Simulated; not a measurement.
A run on Ti3AlC that went wrong

Intended: Ti3AlC, PBE, plane waves and PAW. The input:

```yaml
crystal:
  lattice:
    - [4.16993733, 0.0, 0.0]
    - [0.0, 4.16993733, 0.0]
    - [0.0, 0.0, 4.16993733]
  atoms:
    - { symbol: Ti, position: [0.5, 0.5, 0.0] }
    - { symbol: Ti, position: [0.5, 0.0, 0.5] }
    - { symbol: Ti, position: [0.0, 0.5, 0.5] }
    - { symbol: Al, position: [0.0, 0.0, 0.0] }
    - { symbol: C, position: [0.5, 0.5, 0.5] }
basis:
  ecutwfc: 420
kpoints:
  mp_grid: { grid: [8, 8, 8] }
hamiltonian:
  xc: pbe
scf:
  occupations: { method: fixed }
output:
  forces: true
  stress: true
  eigenvalues: true
```

Command:

```bash
dft run input.yaml --threads 1 --pin off --max-ram 2560MiB --backend cpu --events-out ev --progress --plain --runs-dir out
```

From the log:

```text
Error: inconsistent input (scf.occupations.method, magnetization): a σ = 0 step fill (method: fixed, or a smearing width below the step floor) cannot realise an odd electron count (43) without a locked total moment — the per-k integer fill puts the same N_el/2 bands in each spin channel …
```

**Question.** What is the cause?
A. Too few SCF iterations allowed
B. A smearing wider than the gap allows
C. Spin-orbit coupling without non-collinear spin
D. Fixed occupations on a metal
E. An SCF threshold too tight for the iterations allowed

**Answer.** D. Without a lock, fixed occupations put as many bands into one spin channel as into the other, which a net moment or an odd electron count rules out, and in a metal no fixed count holds at every k-point. The cure is a smearing.

Mended input, as a difference:

```diff
 scf:
-  occupations: { method: fixed }
+  occupations: { method: gaussian, width: 0.1 }
```

Result of the mended run: a pressure of 1.00 GPa, no gap.

The mended run took 9.3 s on 1 thread of Intel(R) Xeon(R) Processor @ 2.50GHz (Skylake/Cascade Lake), on a shared host, peak memory 0.39 GiB.